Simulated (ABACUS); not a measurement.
# Pb (P6_3/mmc) in ABACUS: equation of state

Aim: energy against volume of Pb in PBE, for its equilibrium volume and stiffness.

Everything below comes from runs of ABACUS 3.10.1. Logs are shortened: lines on timing, memory, paths and dates and some standing lists are left out, and cuts for length are marked.

## (1) The crystal as given

The structure is hexagonal, space group P6_3/mmc (No. 194). Conventional cell: a = 3.480 Å, b = 3.480 Å, c = 5.590 Å, α = 90.00°, β = 90.00°, γ = 120.00°. Pb (site symmetry -6m2) has 12 Pb at 3.44 to 3.48 Å as nearest neighbours.

This isn't the form of Pb at room conditions, which is fcc.

## (2) Equation of state, PBE, 27.55 Å³/atom (volume scaled by 0.94)

Contents of INPUT:

```
INPUT_PARAMETERS
suffix              Pb
calculation         scf
basis_type          pw
pseudo_dir          ./
symmetry            1
dft_functional      pbe
ecutwfc             63
pseudo_rcut         10
nspin               1
nbands              18
ks_solver           dav
smearing_method     fd
smearing_sigma      0.00367493
scf_thr             1e-08
scf_nmax            100
mixing_type         broyden
mixing_beta         0.7
cal_force           1
cal_stress          1
kpar                4
```

Contents of STRU:

```
ATOMIC_SPECIES
Pb 207.2000 Pb.upf

LATTICE_CONSTANT
1.8897261246

LATTICE_VECTORS
3.4089596583 0.0000000000 0.0000000000
-1.7044798292 2.9522456646 0.0000000000
0.0000000000 0.0000000000 5.4758863477

ATOMIC_POSITIONS
Direct

Pb
0.0
2
0.6666666667 0.3333333333 0.7500000000 1 1 1
0.3333333333 0.6666666667 0.2500000000 1 1 1
```

Contents of KPT:

```
K_POINTS
0
Gamma
9 9 5 0 0 0
```

Potentials or basis: PseudoDojo NC SR 0.4.1 PBE standard, plane waves.

Command:

```bash
> OMP_NUM_THREADS=1 mpirun -np 4 abacus > log
```

running log:

```text
ABACUS v3.10.1

               Atomic-orbital Based Ab-initio Computation at UStc

 ------------------------------------------------------------------------------------

 READING GENERAL INFORMATION
                           global_out_dir = OUT.Pb/
                           global_in_card = INPUT
                               pseudo_dir = ./
                              orbital_dir =
                                    DSIZE = 4
                                    GSIZE = 1

 READING UNITCELL INFORMATION
                                    ntype = 1
                  lattice constant (Bohr) = 1.88973
              lattice constant (Angstrom) = 1

 READING ATOM TYPE 1
                               atom label = Pb
                      L=0, number of zeta = 1
                      L=1, number of zeta = 1
                      L=2, number of zeta = 1
             number of atom for this type = 2

                        TOTAL ATOM NUMBER = 2
DIRECT COORDINATES
    atom                   x                   y                   z     mag                  vx                  vy                  vz
taud_Pb1            0.6666666667        0.3333333333        0.7500000000  0.0000        0.0000000000        0.0000000000        0.0000000000
taud_Pb2            0.3333333333        0.6666666667        0.2500000000  0.0000        0.0000000000        0.0000000000        0.0000000000

                          Volume (Bohr^3) = 371.899
                             Volume (A^3) = 55.1097

 Lattice vectors: (Cartesian coordinate: in unit of a_0)
             +3.40896                  +0                  +0
             -1.70448            +2.95225                  +0
                   +0                  +0            +5.47589
 Reciprocal vectors: (Cartesian coordinate: in unit of 2 pi/a_0)
            +0.293345           +0.169363                  -0
                   -0           +0.338725                  -0
                   +0                  -0           +0.182619
 The esolver type has been set to : ksdft_pw

                PAO radial cut off (Bohr) = 10

 Read in pseudopotential file is Pb.upf
                     pseudopotential type = NC
          exchange-correlation functional = PBE
                 nonlocal core correction = 1
                        valence electrons = 14
                                     lmax = 2
                           number of zeta = 3
[... 5 lines left out ...]
                           L of projector = 2
                           L of projector = 2
     initial pseudo atomic orbital number = 18

 SETUP THE ELECTRONS NUMBER
            electron number of element Pb = 14
      total electron number of element Pb = 28
            AUTOSET number of electrons:  = 28
                           occupied bands = 14
                                   NBANDS = 18
                                   NLOCAL = 18

%%%%%%%%%%%%%%%%%%%%%%%%%%%%%%%%%%%%%%%%%%%%%%%%%%%%%%%%%%%%%%%%%%%%%%%%%%%%%%%%%%%%%%%%%%%%%%%%%%%%%%%%%%
 Warning: the number of valence electrons in pseudopotential > 4 for Pb: [Xe] 4f14 5d10 6s2 6p2
 Pseudopotentials with additional electrons can yield (more) accurate outcomes, but may be less efficient.
 If you're confident that your chosen pseudopotential is appropriate, you can safely ignore this warning.
%%%%%%%%%%%%%%%%%%%%%%%%%%%%%%%%%%%%%%%%%%%%%%%%%%%%%%%%%%%%%%%%%%%%%%%%%%%%%%%%%%%%%%%%%%%%%%%%%%%%%%%%%%

 SETUP THE PLANE WAVE BASIS
 energy cutoff for charge/potential (unit:Ry) = 252
            fft grid for charge/potential = [ 36, 36, 54 ]
                        fft grid division = [ 1, 1, 1 ]
        big fft grid for charge/potential = [ 36, 36, 54 ]
                                     nbxx = 69984
                                     nrxx = 69984

 SETUP PLANE WAVES FOR CHARGE/POTENTIAL
                    number of plane waves = 25217
                         number of sticks = 721

 PARALLEL PW FOR CHARGE/POTENTIAL
     PROC   COLUMNS(POT)             PW
        1            721          25217
 --------------- sum -------------------
        1            721          25217
                            number of |g| = 1239
                                  max |g| = 22.7882
                                  min |g| = 0

----------- Double Check Mixing Parameters Begin ------------
mixing_type: broyden
mixing_beta: 0.7
mixing_gg0: 1
mixing_gg0_min: 0.1
mixing_ndim: 8
----------- Double Check Mixing Parameters End ------------

 LATTICE VECTORS: (CARTESIAN COORDINATE: IN UNIT OF A0)
             +3.40896                  +0                  +0
             -1.70448            +2.95225                  +0
                   +0                  +0            +5.47589
                       right hand lattice = 1
                                   NORM_A = 3.40896
                                   NORM_B = 3.40896
                                   NORM_C = 5.47589
                           ALPHA (DEGREE) = 90
                           BETA  (DEGREE) = 90
                           GAMMA (DEGREE) = 120

 The lattice vectors have been changed (STRU_SIMPLE.cif)

(for optimal symmetric configuration:)
                             BRAVAIS TYPE = 4
                     BRAVAIS LATTICE NAME = 04. Hexagonal cell
                                    ibrav = 4
                                    IBRAV = 4
                                  BRAVAIS = HEXAGONAL CELL
                       LATTICE CONSTANT A = 3.40896
                                C/A RATIO = 1.60632
Original cell was already a primitive cell.
                        ROTATION MATRICES = 24
              PURE POINT GROUP OPERATIONS = 12
                   SPACE GROUP OPERATIONS = 24
                                       C2 = 3
                                       C3 = 2
                                       C4 = 0
                                       C6 = 0
                                       S1 = 3
                                       S3 = 0
                                       S4 = 0
                                       S6 = 2
                              POINT GROUP = D_3d
                                       C2 = 7
                                       C3 = 2
                                       C4 = 0
                                       C6 = 2
                                       S1 = 7
                                       S3 = 2
                                       S4 = 0
                                       S6 = 2
               POINT GROUP IN SPACE GROUP = D_6h

 SETUP K-POINTS
                                    nspin = 1
                   Input type of k points = Monkhorst-Pack(Gamma)
                                   nkstot = 405
                       right hand lattice = 1
(for reciprocal lattice: )
                             BRAVAIS TYPE = 4
                     BRAVAIS LATTICE NAME = 04. Hexagonal cell
                                    ibrav = 4
                       right hand lattice = 1
(for k-lattice: )
                             BRAVAIS TYPE = 4
                     BRAVAIS LATTICE NAME = 04. Hexagonal cell
                                    ibrav = 4
                       right hand lattice = 1
                        ROTATION MATRICES = 24
                               nkstot_ibz = 36
K-POINTS REDUCTION ACCORDING TO SYMMETRY
     IBZ    DIRECT_X    DIRECT_Y    DIRECT_Z  WEIGHT  ibz2bz
       1  0.00000000  0.00000000  0.00000000  0.0025       0
       2 -0.11111111  0.11111111  0.00000000  0.0148       1
       3 -0.22222222  0.22222222  0.00000000  0.0148       2
       4 -0.33333333  0.33333333  0.00000000  0.0148       3
       5 -0.44444444  0.44444444  0.00000000  0.0148       4
       6 -0.11111111  0.22222222  0.00000000  0.0148      10
[... 22 lines left out ...]
      29 -0.44444444  0.44444444  0.40000000  0.0296     166
      30 -0.11111111  0.22222222  0.40000000  0.0296     172
[... 6 further k points ...]

                               nkstot now = 36
[... K-POINTS DIRECT COORDINATES: 36 rows ...]

           k-point number in this process = 9
       minimum distributed K point number = 9
[... stars of the k points ...]

[... K-POINTS CARTESIAN COORDINATES: 9 rows ...]

[... K-POINTS DIRECT COORDINATES: 9 rows ...]

 SETUP PLANE WAVES FOR WAVE FUNCTIONS
     energy cutoff for wavefunc (unit:Ry) = 63
              fft grid for wave functions = [ 36, 36, 54 ]
                    number of plane waves = 4247
                         number of sticks = 223

 PARALLEL PW FOR WAVE FUNCTIONS
     PROC   COLUMNS(POT)             PW
        1            223           4247
 --------------- sum -------------------
        1            223           4247

 SETUP NONLOCAL PSEUDOPOTENTIALS IN PLANE WAVE BASIS
 Pb non-local projectors:
 projector 1 L=0
 projector 2 L=0
 projector 3 L=1
 projector 4 L=1
 projector 5 L=2
 projector 6 L=2
      TOTAL NUMBER OF NONLOCAL PROJECTORS = 36

 Init Non-Local PseudoPotential table :
 Init Non-Local-Pseudopotential done.

                                     npwx = 3146

 Make real space PAO into reciprocal space.
       max mesh points in Pseudopotential = 1001
     dq(describe PAO in reciprocal space) = 0.01
                                    max q = 957

 number of pseudo atomic orbitals for Pb is 3
WARNING: norm of atomic wavefunction # 3 of atomic type Pb is 0.999464, renormalized

 -------------------------------------------
 SELF-CONSISTENT
 -------------------------------------------
                                 init_chg = atomic

 PW ALGORITHM --------------- ION=   1  ELEC=   1--------------------------------
 Notice: Threshold on eigenvalues was too large.
 hsover_error=0.28 > DRHO=0.00566686
 Origin diag ethr = 0.01
 New diag ethr = 2.02388e-05

 Density error is 0.00575220181303
                          Error Threshold = 2.02388035387e-05
----------------------------------------------------------
     Energy           Rydberg                 eV
----------------------------------------------------------
 E_KohnSham     -281.5121520152      -3830.1693236491
 E_Harris       -282.2726659659      -3840.5166467869
 E_Fermi        0.9539271667         12.9788449435
----------------------------------------------------------
[... 51 lines left out ...]
 Density error is 6.58801782276e-09
                          Error Threshold = 1.20655835038e-10
----------------------------------------------------------
     Energy           Rydberg                 eV
----------------------------------------------------------
 E_KohnSham     -281.5132994338      -3830.1849350799
 E_KS(sigma->0) -281.5129853687      -3830.1806620049
 E_Harris       -281.5126378465      -3830.1759337229
 E_band         -1.5545820197        -21.1511734763
 E_one_elec     -50.2246367859       -683.3412402692
 E_Hartree      47.1389440066        641.3582361931
 E_xc           -80.0807780315       -1089.5548815019
 E_Ewald        -198.3462004928      -2698.6385033520
 E_entropy(-TS) -0.0006281302        -0.0085461499
 E_descf        0.0000000000         0.0000000000
 E_exx          0.0000000000         0.0000000000
 E_Fermi        0.9501461049         12.9274009586
----------------------------------------------------------

 charge density convergence is achieved
 final etot is -3830.1849351 eV
 EFERMI = 12.927400959 eV

 STATE ENERGY(eV) AND OCCUPATIONS    NSPIN == 1
 1/9 kpoint (Cartesian) = 0.0000 0.0000 0.0000 (3141 pws)
       1       -4.29272     0.00493827
       2       -4.22048     0.00493827
       3       -4.22048     0.00493827
       4       -4.22027     0.00493827
       5       -4.18985     0.00493827
       6       -4.18985     0.00493827
[... 10 lines left out ...]
      17        20.9032    2.61051e-72
      18        21.6699    5.71142e-79
[... 83 lines left out ...]
       2       -4.27357      0.0296296
       3       -4.17813      0.0296296
       4       -4.16835      0.0296296
       5       -4.16488      0.0296296
       6       -4.14073      0.0296296
[... 10 lines left out ...]
      17        19.8569    1.91949e-62
      18        20.2936    3.08787e-66

[... levels at 3 further k points ...]

------------------------------------------------------------------------------------------
 TOTAL-FORCE (eV/Angstrom)
------------------------------------------------------------------------------------------
                       Pb1         0.0000000000         0.0000000000         0.0000000000
                       Pb2         0.0000000000         0.0000000000         0.0000000000
------------------------------------------------------------------------------------------

----------------------------------------------------------------
 TOTAL-STRESS (KBAR)
----------------------------------------------------------------
        65.8899450936         0.0000000011         0.0000000000
         0.0000000011        65.8899450920         0.0000000000
         0.0000000000         0.0000000000       116.0059011307
----------------------------------------------------------------
 TOTAL-PRESSURE: 82.595264 KBAR

 --------------------------------------------
 !FINAL_ETOT_IS -3830.1849350798584055 eV
 --------------------------------------------
```

Wall time 13 s (4 MPI ranks of Intel Xeon Platinum 8259CL at 2.50GHz (Skylake/Cascade Lake), shared host); peak memory 0.32 GiB.

What came out:

```yaml
Free_energy: -3830.1849 eV
Pressure: 8.3 GPa
Band_gap_on_the_k_mesh: none (metal or under the smearing width)
```

## (3) Equation of state, PBE, 28.14 Å³/atom (volume scaled by 0.96)

INPUT is that of step 2.

Contents of STRU:

```
ATOMIC_SPECIES
Pb 207.2000 Pb.upf

LATTICE_CONSTANT
1.8897261246

LATTICE_VECTORS
3.4329672075 0.0000000000 0.0000000000
-1.7164836037 2.9730368121 0.0000000000
0.0000000000 0.0000000000 5.5144501982

ATOMIC_POSITIONS
Direct

Pb
0.0
2
0.6666666667 0.3333333333 0.7500000000 1 1 1
0.3333333333 0.6666666667 0.2500000000 1 1 1
```

KPT is that of step 2.

Potentials or basis: PseudoDojo NC SR 0.4.1 PBE standard, plane waves.

Command:

```bash
> OMP_NUM_THREADS=1 mpirun -np 4 abacus > log
```

It took 17 s on 4 MPI ranks of Intel Xeon Platinum 8259CL at 2.50GHz (Skylake/Cascade Lake), shared host; peak memory 0.36 GiB.

Results (log left out):

```yaml
Free_energy: -3830.2396 eV
Pressure: 6.7 GPa
Band_gap_on_the_k_mesh: none (metal or under the smearing width)
```

## (4) Equation of state, PBE, 28.73 Å³/atom (volume scaled by 0.98)

INPUT is that of step 3.

Contents of STRU:

```
ATOMIC_SPECIES
Pb 207.2000 Pb.upf

LATTICE_CONSTANT
1.8897261246

LATTICE_VECTORS
3.4566435916 0.0000000000 0.0000000000
-1.7283217958 2.9935411621 0.0000000000
0.0000000000 0.0000000000 5.5524820910

ATOMIC_POSITIONS
Direct

Pb
0.0
2
0.6666666667 0.3333333333 0.7500000000 1 1 1
0.3333333333 0.6666666667 0.2500000000 1 1 1
```

KPT is that of step 3.

Command:

```bash
> OMP_NUM_THREADS=1 mpirun -np 4 abacus > log
```

Run time: 15 s. Hardware: 4 MPI ranks of Intel Xeon Platinum 8259CL at 2.50GHz (Skylake/Cascade Lake), shared host; peak memory 0.32 GiB.

Results (log left out):

```yaml
Free_energy: -3830.2837 eV
Pressure: 5.4 GPa
Band_gap_on_the_k_mesh: none (metal or under the smearing width)
```

## (5) Equation of state, PBE, 29.31 Å³/atom

INPUT is that of step 4.

Contents of STRU:

```
ATOMIC_SPECIES
Pb 207.2000 Pb.upf

LATTICE_CONSTANT
1.8897261246

LATTICE_VECTORS
3.4800000000 0.0000000000 0.0000000000
-1.7400000000 3.0137684052 0.0000000000
0.0000000000 0.0000000000 5.5900000000

ATOMIC_POSITIONS
Direct

Pb
0.0
2
0.6666666667 0.3333333333 0.7500000000 1 1 1
0.3333333333 0.6666666667 0.2500000000 1 1 1
```

KPT is that of step 4.

Command:

```bash
> OMP_NUM_THREADS=1 mpirun -np 4 abacus > log
```

Wall time 16 s (4 MPI ranks of Intel Xeon Platinum 8259CL at 2.50GHz (Skylake/Cascade Lake), shared host); peak memory 0.36 GiB.

The run converged. Its results:

* Free energy: -3830.3184 eV
* Pressure: 4.2 GPa
* Band gap on the k mesh: none (metal or under the smearing width)

## (6) Equation of state, PBE, 29.90 Å³/atom (volume scaled by 1.02)

INPUT is that of step 5.

Contents of STRU:

```
ATOMIC_SPECIES
Pb 207.2000 Pb.upf

LATTICE_CONSTANT
1.8897261246

LATTICE_VECTORS
3.5030470293 0.0000000000 0.0000000000
-1.7515235146 3.0337277180 0.0000000000
0.0000000000 0.0000000000 5.6270209464

ATOMIC_POSITIONS
Direct

Pb
0.0
2
0.6666666667 0.3333333333 0.7500000000 1 1 1
0.3333333333 0.6666666667 0.2500000000 1 1 1
```

KPT is that of step 5.

Potentials or basis: PseudoDojo NC SR 0.4.1 PBE standard, plane waves.

Command:

```bash
> OMP_NUM_THREADS=1 mpirun -np 4 abacus > log
```

Run time: 11 s. Hardware: 4 MPI ranks of Intel Xeon Platinum 8259CL at 2.50GHz (Skylake/Cascade Lake), shared host; peak memory 0.36 GiB.

Results (log left out):

```yaml
Free_energy: -3830.3448 eV
Pressure: 3.1 GPa
Band_gap_on_the_k_mesh: none (metal or under the smearing width)
```

## (7) Equation of state, PBE, 30.49 Å³/atom (volume scaled by 1.04)

INPUT is that of step 6.

Contents of STRU:

```
ATOMIC_SPECIES
Pb 207.2000 Pb.upf

LATTICE_CONSTANT
1.8897261246

LATTICE_VECTORS
3.5257947253 0.0000000000 0.0000000000
-1.7628973626 3.0534278007 0.0000000000
0.0000000000 0.0000000000 5.6635610674

ATOMIC_POSITIONS
Direct

Pb
0.0
2
0.6666666667 0.3333333333 0.7500000000 1 1 1
0.3333333333 0.6666666667 0.2500000000 1 1 1
```

KPT is that of step 6.

Command:

```bash
> OMP_NUM_THREADS=1 mpirun -np 4 abacus > log
```

Run time: 12 s. Hardware: 4 MPI ranks of Intel Xeon Platinum 8259CL at 2.50GHz (Skylake/Cascade Lake), shared host; peak memory 0.36 GiB.

It converged, with:

| Item | Value |
| --- | --- |
| Free energy | -3830.3639 eV |
| Pressure | 2.1 GPa |
| Band gap on the k mesh | none (metal or under the smearing width) |

## (8) Equation of state, PBE, 31.07 Å³/atom (volume scaled by 1.06)

INPUT is that of step 7.

Contents of STRU:

```
ATOMIC_SPECIES
Pb 207.2000 Pb.upf

LATTICE_CONSTANT
1.8897261246

LATTICE_VECTORS
3.5482526220 0.0000000000 0.0000000000
-1.7741263110 3.0728769098 0.0000000000
0.0000000000 0.0000000000 5.6996356773

ATOMIC_POSITIONS
Direct

Pb
0.0
2
0.6666666667 0.3333333333 0.7500000000 1 1 1
0.3333333333 0.6666666667 0.2500000000 1 1 1
```

KPT is that of step 7.

Command:

```bash
> OMP_NUM_THREADS=1 mpirun -np 4 abacus > log
```

Wall time 14 s (4 MPI ranks of Intel Xeon Platinum 8259CL at 2.50GHz (Skylake/Cascade Lake), shared host); peak memory 0.36 GiB.

The run converged. Its results:

```
Free energy            : -3830.3764 eV
Pressure               : 1.3 GPa
Band gap on the k mesh : none (metal or under the smearing width)
```

## (9) Equation of state, PBE

Potentials or basis: PseudoDojo NC SR 0.4.1 PBE standard, plane waves.

This step only gathers the single runs of the series.

Results:

| Quantity | Value |
| --- | --- |
| Equilibrium volume | 32.14 Å³/atom (rough: see the caveat) |
| Bulk modulus at fixed shape and positions | 35 GPa (rough) |

Energy against volume, from the lowest point:
```tsv
volume (Å³/atom)	energy (meV/atom)
27.555	95.74
28.141	68.42
28.727	46.37
29.314	29.01
29.900	15.79
30.486	6.25
31.073	0.00
```

Caveat: the minimum lies near or beyond the end of the volumes run; the cell was scaled at fixed shape and fractional positions, which overstates the stiffness of a crystal with free parameters, most of all of layers and chains. The run has no spin-orbit coupling, so splittings on Pb are missing.
